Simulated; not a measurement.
# Si: a jump of Li, part 3 of 3

Aim: the barrier when interstitial Li hops to an equivalent place in Si, in a supercell of 32 host sites with charge +1. The ends are relaxed and joined by a climbing-image nudged elastic band.

DFT PBEsol, scalar-relativistic, plane waves, PAW. The steps go on from the part before.

## (8) The band, a jump of 2.35 Å

The first end is the relaxed cell above; the second is its image under a symmetry operation of the host.

input.yaml reads:

```yaml
crystal:
  lattice:
    - [-5.4338342044, -5.4338342044, 5.4338342044]
    - [5.4338342044, -5.4338342044, -5.4338342044]
    - [5.4338342044, 5.4338342044, 5.4338342044]
  atoms:
    - { symbol: Si, position: [0.2493252687, 0.7489446469, 0.7489461858] }
    - { symbol: Si, position: [-1.027e-06, 0.7411646937, -1.01588e-05] }
    - { symbol: Si, position: [0.4996203221, 0.4996135382, 0.7506881844] }
    - { symbol: Si, position: [0.2510456999, 0.5003734465, -6.0767e-06] }
    - { symbol: Si, position: [2.597e-07, 0.5003756713, 0.2510626256] }
    - { symbol: Si, position: [0.7489540048, 0.7489457543, 0.2493253449] }
    - { symbol: Si, position: [0.4996183973, 0.7506977757, 0.4996128714] }
    - { symbol: Si, position: [-9.648e-07, -1.224e-05, 0.7411508484] }
    - { symbol: Si, position: [0.7489538866, 0.2493252834, 0.7489473387] }
    - { symbol: Si, position: [0.5003827493, 0.2510780041, -5.4902e-06] }
    - { symbol: Si, position: [0.2588924487, 0.2588812631, 0.258883478] }
    - { symbol: Si, position: [1.822e-07, 0.2510744773, 0.5003777444] }
    - { symbol: Si, position: [0.750675556, 0.4996192052, 0.4996205642] }
    - { symbol: Si, position: [0.7411169045, -1.20096e-05, -9.7919e-06] }
    - { symbol: Si, position: [0.5003811012, -6.828e-06, 0.2510665634] }
    - { symbol: Si, position: [0.2510458231, -7.742e-06, 0.5003736416] }
    - { symbol: Si, position: [0.2499952456, 0.7499996998, 0.5000007711] }
    - { symbol: Si, position: [-1.822e-07, 0.7489832223, 0.748981449] }
    - { symbol: Si, position: [0.5066225921, 0.5066429042, 0.5066349647] }
    - { symbol: Si, position: [0.2500024657, 0.5000031482, 0.7500047061] }
    - { symbol: Si, position: [-3.48e-07, 0.4934185562, 1.06089e-05] }
    - { symbol: Si, position: [0.7489859577, 0.7489892947, -7.711e-07] }
    - { symbol: Si, position: [0.5000004351, 0.7499865661, 0.2499837762] }
    - { symbol: Si, position: [-1.977e-07, 1.87541e-05, 0.4934079342] }
    - { symbol: Si, position: [0.7499976409, 0.2500003002, 0.5000018026] }
    - { symbol: Si, position: [0.5000002385, 0.2499861972, 0.7499840218] }
    - { symbol: Si, position: [0.2510132295, 0.2510145732, 2.8275e-06] }
    - { symbol: Si, position: [1.5558e-06, 0.251006504, 0.251004996] }
    - { symbol: Si, position: [0.7500049506, 0.5000040354, 0.2500050193] }
    - { symbol: Si, position: [0.7489900337, 6.174e-07, 0.7489917241] }
    - { symbol: Si, position: [0.4933837799, 2.03295e-05, 1.24595e-05] }
    - { symbol: Si, position: [0.2510174726, 4.293e-06, 0.2510173016] }
    - { symbol: Li, position: [3.02064e-05, 9.39317e-05, 8.06775e-05] }
total_charge: 1
basis:
  ecutwfc: 420
  xc_grid: 2
kpoints:
  mp_grid: { grid: [2, 2, 2], shift: [0.5, 0.5, 0.5] }
hamiltonian:
  xc: pbesol
scf:
  occupations: { method: gaussian, width: 0.02 }
output:
  forces: true
neb:
  images: 5
  f_tol: 0.05
  max_iterations: 70
  order_check: false
  final_atoms:
    - { symbol: Si, position: [0.2500003002, 0.7500047544, 0.7499992289] }
    - { symbol: Si, position: [-4.293e-06, 0.7489825274, -0.0010173016] }
    - { symbol: Si, position: [0.4933570958, 0.4933774079, 0.7433650353] }
    - { symbol: Si, position: [0.2500134339, 0.4999995649, 1.62238e-05] }
    - { symbol: Si, position: [-2.03295e-05, 0.5066162201, 0.2499875405] }
    - { symbol: Si, position: [0.7489854268, 0.7489867705, 0.2499971725] }
    - { symbol: Si, position: [0.4999968518, 0.7499975343, 0.4999952939] }
    - { symbol: Si, position: [-1.87541e-05, 1.977e-07, 0.7565920658] }
    - { symbol: Si, position: [0.7499996998, 0.2500023591, 0.7499981974] }
    - { symbol: Si, position: [0.4999959646, 0.2499950494, -5.0193e-06] }
    - { symbol: Si, position: [0.2510107053, 0.2510140423, 0.2500007711] }
    - { symbol: Si, position: [-6.174e-07, 0.2510099663, 0.5010082759] }
    - { symbol: Si, position: [0.7500138028, 0.4999997615, 0.5000159782] }
    - { symbol: Si, position: [0.748993496, -1.5558e-06, -0.001004996] }
    - { symbol: Si, position: [0.5065814438, 3.48e-07, 0.2499893911] }
    - { symbol: Si, position: [0.2510167777, 1.822e-07, 0.501018551] }
    - { symbol: Si, position: [0.2510553531, 0.7506747313, 0.5010538142] }
    - { symbol: Si, position: [7.742e-06, 0.7489541769, 0.7496263584] }
    - { symbol: Si, position: [0.5003864618, 0.5003796779, 0.4993118156] }
    - { symbol: Si, position: [0.2493022243, 0.5003816027, 0.7503871286] }
    - { symbol: Si, position: [6.828e-06, 0.4996188988, -0.0010665634] }
    - { symbol: Si, position: [0.7411187369, 0.7411075513, -0.008883478] }
    - { symbol: Si, position: [0.4996265535, 0.7489543001, 0.2500060767] }
    - { symbol: Si, position: [1.224e-05, 9.648e-07, 0.5088491516] }
    - { symbol: Si, position: [0.7506747166, 0.2510461134, 0.5010526613] }
    - { symbol: Si, position: [0.5003807948, 0.249324444, 0.7503794358] }
    - { symbol: Si, position: [0.2510542457, 0.2510459952, 0.0006746551] }
    - { symbol: Si, position: [1.20096e-05, 0.2588830955, 0.2500097919] }
    - { symbol: Si, position: [0.7489219959, 0.4996172507, 0.2500054902] }
    - { symbol: Si, position: [0.7489255227, -1.822e-07, 0.7496222556] }
    - { symbol: Si, position: [0.4996243287, -2.597e-07, -0.0010626256] }
    - { symbol: Si, position: [0.2588353063, 1.027e-06, 0.2500101588] }
    - { symbol: Li, position: [-9.39317e-05, -3.02064e-05, 0.2499193225] }
```

Command:

```
> dft run input.yaml --threads 8 --pin off --max-ram 20480MiB --backend cpu --events-out ev --progress --plain --runs-dir out
```

What it wrote, shortened:

```text
Warning: neb: disabling space-group detection — the band's intermediate images generally break the endpoint symmetry, so no spatial operation reduces the k-mesh or symmetrises the density, except that a semilocal band can use its path's symmetry ahead of convergence; time reversal is [...]
Warning: RAYON_NUM_THREADS=8 ignored (pool sized by the plan → 8); use --threads N
[...]
Pseudopotentials: kind: paw
Pseudopotential: Si, paw, valence charge 4, recommended cutoff 420 eV (normal), Si.paw
Pseudopotential: Li, paw, valence charge 3, recommended cutoff 420 eV (normal), Li.paw
[...]
k-points: 4 of 8 (time reversal used)
[...]
SCF iter   1: F=—  HF=-20097.451281 eV  |F-HF|=—  |Δ(HF+E_count)|=         —  Δρ=2.36e-3  dr2=6.57e-2  ethr=1.77e-3  ⟨swp⟩=6.2  Hψ=1846  notcnv=0  defer=39
[...]
NSCF: frozen V_eff on 4 k-points
NEB image 6
[...]
NSCF: frozen V_eff on 4 k-points
NEB end point (image 0): max|allowed force component| = 1.949e-3 eV/Å (the criterion of neb.relax_end_points is 1.000e-2)
NEB end point (image 6): max|allowed force component| = 1.935e-3 eV/Å (the criterion of neb.relax_end_points is 1.000e-2)
NEB image 1
[...]
NEB image 2
[...]
NEB image 3
SCF iter   1: F=—  HF=-20096.662391 eV  |F-HF|=—  |Δ(HF+E_count)|=         —  Δρ=2.38e-3  dr2=7.35e-2  ethr=1.77e-3  ⟨swp⟩=6.2  Hψ=1849  notcnv=0  defer=44
[...]
```

## (9) More of the same log: climbing-image band for the jump of Li by 2.35 Å

Output, continued, shortened:

```text
SCF iter   2: F=—  HF=-20096.653337 eV  |F-HF|=—  |Δ(HF+E_count)|=   9.05e-3  Δρ=1.20e-3  dr2=1.10e-2  ethr=5.65e-5  ⟨swp⟩=3.0  Hψ=497  notcnv=0  defer=98
[...]
NEB image 4
[...]
NEB image 5
[...]
NEB iter   1: max|band force component| = 7.674e-1 eV/Å  barrier→ = 0.7900 eV  barrier← = 0.7900 eV  Δτ_max = 0.0372 Å  (47 SCF iters)
[...]
NEB iter   2: max|band force component| = 2.596e-1 eV/Å  barrier→ = 0.6732 eV  barrier← = 0.6732 eV  CI = image 3  Δτ_max = 0.0174 Å  (30 SCF iters)
NEB image 1
[...]
NEB image 2
[...]
NEB image 3
[...]
SCF iter   4: F=—  HF=-20096.783946 eV  |F-HF|=—  |Δ(HF+E_count)|=   1.35e-4  Δρ=1.35e-5  dr2=1.34e-6  ethr=2.87e-8  ⟨swp⟩=2.0  Hψ=592  notcnv=0
```

## (10) The output, continued: climbing-image band for the jump of Li by 2.35 Å

The log, continued, shortened:

```text
SCF iter   5: F=-20096.783946 eV  HF=-20096.783946 eV  |F-HF|=1.72e-8  |Δ(HF+E_count)|=   3.29e-8  Δρ=2.45e-6  dr2=5.02e-8  ethr=7.69e-11  ⟨swp⟩=5.0  Hψ=1264  notcnv=0
[...]
NEB image 4
[...]
NEB image 5
[...]
SCF iter   5: F=-20097.267439 eV  HF=-20097.267439 eV  |F-HF|=3.45e-9  |Δ(HF+E_count)|=   2.39e-8  Δρ=1.15e-6  dr2=1.08e-8  ethr=7.69e-11  ⟨swp⟩=4.0  Hψ=1114  notcnv=0
[...]
NEB image 1
NSCF: frozen V_eff on 4 k-points
NEB image 2
[...]
    - { symbol: Si, position: [0.74857653175268, 0.5002158567049879, 0.24998986432377707] }
    - { symbol: Si, position: [0.7496386607167556, 1.8959521852038476e-6, 0.7495120560769242] }
    - { symbol: Si, position: [0.4932689731674872, 4.395978203258766e-6, -0.0012202992602509677] }
    - { symbol: Si, position: [0.2607170968881273, 1.2097360827228315e-6, 0.25399773611902166] }
    - { symbol: Li, position: [-7.878736942440456e-6, 7.884989232188888e-6, 0.12500000574617476] }
```

Run time: 76 s. Hardware: 8 threads of Intel Xeon Platinum 8375C at 2.90GHz (Ice Lake), shared host; peak memory 3 GiB.

## (11) What the band shows

The 5 inner images lie between the fixed ends 0 and 6. Energy is taken from image 0, and the path length is the program's own coordinate along the band.

| image | path (Å) | energy (eV) | Li33 x y z (Å) | band force (eV/Å) |
| --- | --- | --- | --- | --- |
| 0 | 0.000 | 0.0000 | 0.00 0.00 0.00 | - |
| 1 | 0.397 | 0.1752 | 0.22 0.22 0.22 | 0.006 |
| 2 | 0.794 | 0.5011 | 0.45 0.45 0.45 | 0.014 |
| 3* | 1.191 | 0.6587 | 0.68 0.68 0.68 | 0.013 |
| 4 | 1.588 | 0.5011 | 0.91 0.91 0.91 | 0.014 |
| 5 | 1.986 | 0.1752 | 1.14 1.14 1.14 | 0.006 |
| 6 | 2.383 | 0.0000 | 1.36 1.36 1.36 | - |

The star marks the climbing image.

image, energy (eV) and a bar:
```
        0      0.000 
        1      0.175 ########
        2      0.501 #######################
        3      0.659 ##############################
        4      0.501 #######################
        5      0.175 ########
        6      0.000
```

The top of the band by iteration:

| iteration | highest image above image 0 (eV) | largest band force (eV/Å) |
| --- | --- | --- |
| 1 | 0.7900 | 0.767 |
| 2 | 0.6732 | 0.260 |
| 3 | 0.6587 | 0.014 |

Positions (Å) of images 0, 3, 6:

```xyz
33
Lattice="-5.434 -5.434 5.434 5.434 -5.434 -5.434 5.434 5.434 5.434" Properties=species:S:1:pos:R:3 pbc="T T T" image=0 dE=0.0000
Si    6.784   -1.355    1.355
Si    4.027   -4.027   -4.027
Si    4.079   -1.351    4.079
Si    1.355   -4.083   -1.355
Si    4.083   -1.355   -1.355
Si    1.355   -6.785    1.355
Si    4.079   -4.079    1.350
Si    4.027    4.027    4.027
Si    1.355   -1.355    6.785
Si   -1.355   -4.083    1.355
Si    1.407   -1.407    1.407
Si    4.083    1.355    1.355
Si    1.351   -4.079    4.079
Si   -4.027   -4.027    4.027
Si   -1.355   -1.355    4.083
Si    1.355    1.355    4.083
Si    5.434   -2.717    0.000
Si    8.140    0.000    0.000
Si    2.753   -2.753    2.753
Si    5.434    0.000    2.717
Si    2.681   -2.681   -2.681
Si    0.000   -8.140    0.000
Si    2.717   -5.434    0.000
Si    2.681    2.681    2.681
Si    0.000   -2.717    5.434
Si    2.717    0.000    5.434
Si    0.000   -2.728    0.000
Si    2.728    0.000    0.000
Si    0.000   -5.434    2.717
Si    0.000    0.000    8.140
Si   -2.681   -2.681    2.681
Si    0.000    0.000    2.728
Li    0.001    0.000    0.000
33
Lattice="-5.434 -5.434 5.434 5.434 -5.434 -5.434 5.434 5.434 5.434" Properties=species:S:1:pos:R:3 pbc="T T T" image=3 dE=0.6587
Si    6.786   -1.350    1.350
Si    3.995   -4.039   -4.039
Si    4.045   -1.315    4.045
Si    1.350   -4.082   -1.350
Si    4.119   -1.388   -1.388
Si    1.359   -6.788    1.359
Si    4.084   -4.084    1.352
Si    4.078    4.078    4.078
Si    1.350   -1.350    6.786
Si   -1.349   -4.082    1.350
Si    1.395   -1.438    1.395
Si    4.080    1.359    1.359
Si    1.352   -4.084    4.084
Si   -4.039   -4.039    3.995
Si   -1.388   -1.388    4.119
Si    1.359    1.359    4.080
Si    5.443   -2.726    0.006
Si    8.146   -0.001   -0.001
Si    2.747   -2.760    2.747
Si    5.440    0.009    2.708
Si    2.674   -2.687   -2.687
Si   -0.037   -8.071   -0.037
Si    2.708   -5.427    0.009
Si    2.714    2.714    2.714
Si    0.007   -2.726    5.443
Si    2.708    0.009    5.440
Si   -0.001   -2.722   -0.001
Si    2.797   -0.037   -0.037
Si    0.009   -5.427    2.708
Si   -0.001   -0.001    8.146
Si   -2.687   -2.687    2.674
Si   -0.037   -0.037    2.797
Li    0.679    0.679    0.679
33
Lattice="-5.434 -5.434 5.434 5.434 -5.434 -5.434 5.434 5.434 5.434" Properties=species:S:1:pos:R:3 pbc="T T T" image=6 dE=0.0000
Si    6.792   -1.358    1.358
Si    4.064   -4.075   -4.075
Si    4.039   -1.322    4.039
Si    1.358   -4.075   -1.358
Si    4.111   -1.394   -1.395
Si    1.358   -6.781    1.358
Si    4.075   -4.075    1.358
Si    4.111    4.111    4.111
Si    1.358   -1.358    6.792
Si   -1.358   -4.075    1.358
Si    1.358   -1.369    1.358
Si    4.086    1.358    1.358
Si    1.358   -4.075    4.076
Si   -4.075   -4.075    4.064
Si   -1.394   -1.394    4.111
Si    1.358    1.358    4.086
Si    5.437   -2.721    0.008
Si    8.143    0.004    0.004
Si    2.713   -2.725    2.713
Si    5.442    0.004    2.713
Si    2.709   -2.721   -2.721
Si   -0.048   -8.102   -0.048
Si    2.713   -5.426    0.004
Si    2.765    2.765    2.765
Si    0.008   -2.721    5.438
Si    2.713    0.004    5.442
Si    0.004   -2.725    0.004
Si    2.765   -0.048   -0.048
Si    0.004   -5.426    2.713
Si    0.004    0.004    8.143
Si   -2.721   -2.721    2.709
Si   -0.048   -0.048    2.765
Li    1.358    1.359    1.358
```

## (12) Summary of results

What follows sums up all 3 parts. Changes of volume or cell count from the first structure of part 1.

| quantity | value |
| --- | --- |
| relaxed cell (conventional) | a = 5.434 Å, b = 5.434 Å, c = 5.434 Å, α = 90.00°, β = 90.00°, γ = 90.00° |
| space group (0.01 Å) | Fd-3m (No. 227) |
| volume | 20.06 Å³/atom |
| barrier forwards | 0.659 eV |
| barrier backwards | 0.659 eV |
| second end relative to first | 0.000 eV |
| highest image | 3 of 0 to 6, climbing |
| band iterations | 3 |
| neighbours of Li at the start; at the top | 4 Si at 2.44 Å, 6 Si at 2.73 Å; 6 Si at 2.35 Å |
| step 5, run with ecutwfc 600 eV, occupations.method cold, occupations.width 0.15 (against step 4) | -0.3 meV/atom |

What this shows: Relaxation lowered the volume by 0.5 %. The top lies 0.66 eV above the first end, or 25 kT at room temperature, which at an assumed attempt frequency of 10^13 s⁻¹ means a rate near 10^2 s⁻¹. The ends differ by 1 meV at most. The input switches the test of curvatures off, so the top was not shown to be a first-order saddle. The top still moved by 14 meV in the last iteration, which bounds the digits to trust. In a cell of 32 sites the barrier is good to about a tenth of an eV.
